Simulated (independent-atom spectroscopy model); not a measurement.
## NdBi: calculated X-ray and electron spectroscopy data

Density 8.851 g/cm³ (from a cell in the Crystallography Open Database); formula mass 353 g/mol; mass fractions Nd 40.8 %, Bi 59.2 %.

**Photoelectron survey.** Simulated without chemical shifts from Dirac-Slater cross sections, dipole angular factors and TPP-2M paths; analyser transmission is flat. The TPP-2M gap parameter is set to 0, which shortens the paths if the solid is an insulator. At this photon energy non-dipole terms are ignored and TPP-2M is extrapolated. Listed are full shells bound by more than 14 eV, with kinetic energy above 150 eV and area above 1 % of the strongest (a doublet is listed only if both partners pass the cuts on binding and kinetic energy, and then whole if its stronger partner passes 1 %); Auger lines and the 2s levels of N, O and F are left out, and shallow levels are bands in real solids.

Conditions: photon energy 9251.7 eV, 60° between source and analyser.

| binding energy (eV) | assignment | relative intensity |
| --- | --- | --- |
| 21.1 | Nd 5p | 1.9 |
| 23.8 | Bi 5d5/2 | 2.6 |
| 26.9 | Bi 5d3/2 | 2.1 |
| 37.5 | Nd 5s | 1.1 |
| 92.6 | Bi 5p3/2 | 5.7 |
| 119.0 | Bi 5p1/2 | 3.4 |
| 120.5 | Nd 4d | 4.6 |
| 157.0 | Bi 4f7/2 | 2.3 |
| 159.3 | Bi 5s | 3.3 |
| 162.3 | Bi 4f5/2 | 1.9 |
| 224.6 | Nd 4p3/2 | 8.2 |
| 243.3 | Nd 4p1/2 | 4.8 |
| 319.2 | Nd 4s | 6.0 |
| 440.1 | Bi 4d5/2 | 19.4 |
| 464.0 | Bi 4d3/2 | 15.1 |
| 678.8 | Bi 4p3/2 | 28.0 |
| 805.2 | Bi 4p1/2 | 16.1 |
| 939.0 | Bi 4s | 13.5 |
| 980.4 | Nd 3d5/2 | 12.7 |
| 1003.3 | Nd 3d3/2 | 9.4 |
| 1297.0 | Nd 3p3/2 | 35.0 |
| 1403.0 | Nd 3p1/2 | 20.3 |
| 1575.0 | Nd 3s | 22.2 |
| 2580.0 | Bi 3d5/2 | 74.8 |
| 2688.0 | Bi 3d3/2 | 57.2 |
| 3177.0 | Bi 3p3/2 | 87.7 |
| 3696.0 | Bi 3p1/2 | 45.4 |
| 3999.0 | Bi 3s | 32.4 |
| 6208.0 | Nd 2p3/2 | 100.0 |
| 6722.0 | Nd 2p1/2 | 51.2 |
| 7126.0 | Nd 2s | 33.6 |

**Electron-excited X-ray lines.** Calculated thin-foil intensities (RBEB ionisation, xraylib yields and rates) for an ideal detector. Only a fixed set of main lines is modelled (Kα, Kβ; from Sc Lℓ, Lη, Lα, Lβ1-4,6,15, Lγ1-3; from Gd Mα and Mβ, which are rough), and Siegbahn partners within 80 eV are merged at their weighted mean. Lines under 0.5 % are left out.

Conditions: 100 keV beam, spectrum up to 40 keV.

```tsv
energy (keV)	assignment	relative intensity
2.422	Bi Mα1,2	100.0
2.525	Bi Mβ	50.9
4.633	Nd Lℓ	2.2
5.146	Nd Lη	0.65
5.228	Nd Lα1,2	54.6
5.722	Nd Lβ1	23.7
5.723	Nd Lβ4	3.6
5.829	Nd Lβ3	5.3
6.090	Nd Lβ2,15	9.0
6.604	Nd Lγ1	4.0
6.894	Nd Lγ2,3	2.1
9.419	Bi Lℓ	2.7
10.731	Bi Lα2	5.2
10.839	Bi Lα1	45.3
12.480	Bi Lβ6	0.67
12.691	Bi Lβ4	2.2
12.976	Bi Lβ2,15	9.8
13.024	Bi Lβ1	16.8
13.211	Bi Lβ3	2.3
15.248	Bi Lγ1	3.5
15.582	Bi Lγ2	0.56
15.709	Bi Lγ3	0.66
36.847	Nd Kα2	1.7
37.361	Nd Kα1	3.1
```

**Photon attenuation.** Calculated by the mixture rule from the Elam, Ravel and Sieber tables (narrow beam).

```tsv
hν (keV)	μ/ρ (cm²/g)	half-value layer (mm)	photo (%)	coherent (%)	incoherent (%)
1.7	2822	0.000278	99.6	0.4	0.0
2.12	1724	0.000454	99.4	0.6	0.0
5	573.4	0.00137	98.7	1.3	0.0
20	68.00	0.0115	96.9	3.0	0.1
30	23.74	0.0330	94.6	5.0	0.4
50	11.69	0.0670	94.3	4.8	0.9
100	4.492	0.174	93.7	4.1	2.3
434	0.1749	4.48	51.1	7.2	41.7
511	0.1380	5.67	43.6	6.7	49.6
661.7	0.1004	7.80	33.0	5.6	61.4
```
